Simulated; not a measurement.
Computed properties of InBi2S4Cl (C2/m)

All numbers come from a PAW code. (Simulation; no magnetic order is allowed.)

InBi2S4Cl (C2/m) from a database of computed structures, relaxed with r2SCAN+rVV10. It is monoclinic, C2/m (No. 12); conventional cell a = 12.381 Å, b = 3.907 Å, c = 8.469 Å, β = 115.0°, 23.21 Å³ an atom. In has 6 S at 2.59–2.65 Å; Bi has 6 S at 2.68–3.25 Å and 2 Cl at 3.12 Å; S has 1 In at 2.59 Å and 3 Bi at 2.68–3.25 Å; S has 2 In at 2.65 Å and 3 Bi at 2.71–3.14 Å; Cl has 4 Bi at 3.12 Å.

Band edges at fixed r2SCAN+rVV10 geometry:
```tsv
level	k mesh	gap (eV)	kind	edges	least direct gap (eV)	rough cost
PBE+SOC	8×8×4	1.40	indirect	D₂–A (0.52) → (0.180, 0.180, -0.398)	1.47	10 core-minutes
r2SCAN	8×8×4	1.95	indirect	D₂–A (0.52) → (0.180, 0.180, -0.398)	2.02	2.3 core-minutes
HSE06	4×4×2	2.34	indirect	Γ → (0.180, 0.180, -0.398)	2.41	11 core-minutes
PBE0	4×4×2	2.99	indirect	Γ → (0.180, 0.180, -0.398)	3.06	11 core-minutes
```
Wave cutoffs: 420 eV, 500 eV (r2SCAN).
Points off the special ones are mesh points or PBE's searched band edges, reused at the other levels. PBE's own run along the path (1.66 eV) came before the search for the edges and missed one, so it isn't listed.
Costs come from shared machines and give only the order. The runs had 4 threads of Arm Neoverse V1, with other jobs on the host.

The HSE06 gap is indirect, 2.34 eV (Γ to k = (0.180, 0.180, -0.398)), below the direct gap of 2.41 eV at k = (0.180, 0.180, -0.398).

All these functionals give a gap of the same kind, indirect.

Only the levels marked +SOC include spin-orbit coupling.

Coordinates of k points refer to the reciprocal vectors of the primitive cell of the runs.

The meshes of the hybrids are coarse, so their gaps aren't converged to the digits shown.
